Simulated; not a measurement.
## TiH2: rattling a relaxed structure

It was relaxed at this level from a cell as deposited in COD.

The calculation used DFT PBE, scalar-relativistic, plane waves, PAW. Settings: cutoff 420 eV, Γ-centred mesh 20×20×20 on the computed 3-atom cell, Gaussian smearing of 0.10 eV; no spin polarisation.

The cell below (3 atoms, space group I4/mmm (No. 139)) is relaxed within its symmetry.

```
Ti H
1.0
    -1.60135    1.60135    2.10260
     1.60135   -1.60135    2.10260
     1.60135    1.60135   -2.10260
Ti H
1 2
Direct
  0.00000 0.00000 0.00000
  0.75000 0.25000 0.50000
  0.25000 0.75000 0.50000
```

For the test a repeat of it with 6 atoms (edges 3.09, 3.09, 5.29 Å) was strained at random (σ = 1.5 % a component), the atoms were moved at random (σ = 0.15 Å), and all was relaxed again on a coarse 8×8×4 mesh (in the run’s order of axes) with 0.20 eV smearing, with no symmetry imposed.

Question: Does it come back?

Answer: It returns, within 1 meV/atom of the unmoved cell on that mesh and with the same symmetry when read at 0.1 Å (P-1 at 0.01 Å, so small strains and shifts remain). No instability shows in this cell; modes of other wave vectors, which need another repeat, aren't tested.

Wall time of the runs, where recorded: PBE single point (6 atoms), 2.9 s; PBE cell relaxation (2 runs, 3 to 6 atoms), 49 to 66 s each. They ran on one thread of Arm Neoverse V2. The times give a sense of scale, and aren't a controlled comparison. The hosts were shared, and the program was a development build.
